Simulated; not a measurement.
A plane-wave DFT run (scalar-relativistic PAW potentials unless the input names others): input and command.

```yaml
crystal:
  lattice:
    - [-1.4684590577, 1.4684590577, 1.7621508693]
    - [1.4684590577, -1.4684590577, 1.7621508693]
    - [1.4684590577, 1.4684590577, -1.7621508693]
  atoms:
    - { symbol: Pt, position: [0.0, 0.0, 0.0] }
basis:
  ecutwfc: 420
kpoints:
  mp_grid: { grid: [30, 30, 30] }
hamiltonian:
  xc: pbesol
scf:
  occupations: { method: fixed }
  max_iter: 80
output:
  forces: true
  eigenvalues: true
  stress: true
```

```bash
dft run input.yaml --threads 1 --pin off --max-ram 2560MiB --backend cpu --events-out ev --progress --plain --runs-dir out
```

Abridged log:
```
Basis set: ecut = 420 eV, 305 PW (Γ), exchange–correlation on 40×40×40 points (8 copies of the dense FFT grid, shifted against one another)
Bands: 13, of which v1, the nominal top of the filled ones, is band 9 counted from 1 (8 counted from 0)
Symmetry: 16 space group operations
k-points: 1992 of 27000
SCF iter   1: F=—  HF=-12383.320830 eV  |F-HF|=—  |Δ(HF+E_count)|=         —  Δρ=3.48e-2  dr2=3.34e-2  ethr=1.77e-3  ⟨swp⟩=4.4  Hψ=129495  notcnv=0  defer=3795
SCF iter   2: F=—  HF=-12383.311437 eV  |F-HF|=—  |Δ(HF+E_count)|=   9.39e-3  Δρ=1.57e-2  dr2=6.50e-3  ethr=1.86e-4  ⟨swp⟩=1.2  Hψ=42240  notcnv=0  defer=2060
SCF iter   3: F=—  HF=-12383.309362 eV  |F-HF|=—  |Δ(HF+E_count)|=   2.08e-3  Δρ=8.04e-4  dr2=5.64e-5  ethr=3.61e-5  ⟨swp⟩=2.0  Hψ=29846  notcnv=0  defer=3913
SCF iter   4: F=—  HF=-12383.309349 eV  |F-HF|=—  |Δ(HF+E_count)|=   1.28e-5  Δρ=1.91e-4  dr2=4.71e-6  ethr=3.13e-7  ⟨swp⟩=2.2  Hψ=41937  notcnv=0  defer=1118
SCF iter   5: F=—  HF=-12383.309348 eV  |F-HF|=—  |Δ(HF+E_count)|=   1.28e-6  Δρ=4.38e-5  dr2=1.11e-7  ethr=2.61e-8  ⟨swp⟩=2.1  Hψ=35880  notcnv=0  defer=854
SCF iter   6: F=-12383.309348 eV  HF=-12383.309348 eV  |F-HF|=1.02e-9  |Δ(HF+E_count)|=   7.70e-8  Δρ=6.15e-6  dr2=1.57e-9  ethr=5.56e-10  ⟨swp⟩=6.0  Hψ=108521  notcnv=0
SCF 1 converged in 6 iterations: F = -12383.309348 eV  dr2 = 1.57e-9
SCF converged after 6 iterations
Free energy (F): -12383.309348 eV
Harris-Foulkes:  -12383.309348 eV  (|F-HF|=1.02e-9)
Internal energy: -12383.309348 eV  (E = F + TS)
E sigma→0 (E₀):  -12383.309348 eV
Fermi energy:    24.019732 eV
--- Forces (eV/Å), atoms counted from 1 ---
  atom   1  Pt     0.00000000     0.00000000     0.00000000
--- Stress (GPa, compression-positive) ---
        3.772253       0.000000       0.000000
        0.000000       3.772253       0.000000
        0.000000       0.000000      13.008278
  P = ⅓ Tr σ = 6.8509 GPa (68.509 kbar)
```

Q: What is wrong with this input?

A: The fault is fixed occupations on a metal: they fill the same number of bands at every k-point, while the true filling differs from point to point (scf.occupations: {"method": "gaussian", "width": 0.15} → {"method": "fixed"}, the first being the value of the sound run). Setting it back cures it. The run converged all the same, with an energy at zero smearing 460 meV/atom above the reference's, pressure 6.85 GPa, largest force 0.000 eV/Å, no gap on the mesh, so convergence alone doesn't show that an input is right. A reference run from the same start on usual settings converged with pressure -1.32 GPa, largest force 0.000 eV/Å, no gap on the mesh.

The run took 26 s on 1 thread of Arm Neoverse V1 (shared host), peak memory 0.62 GiB.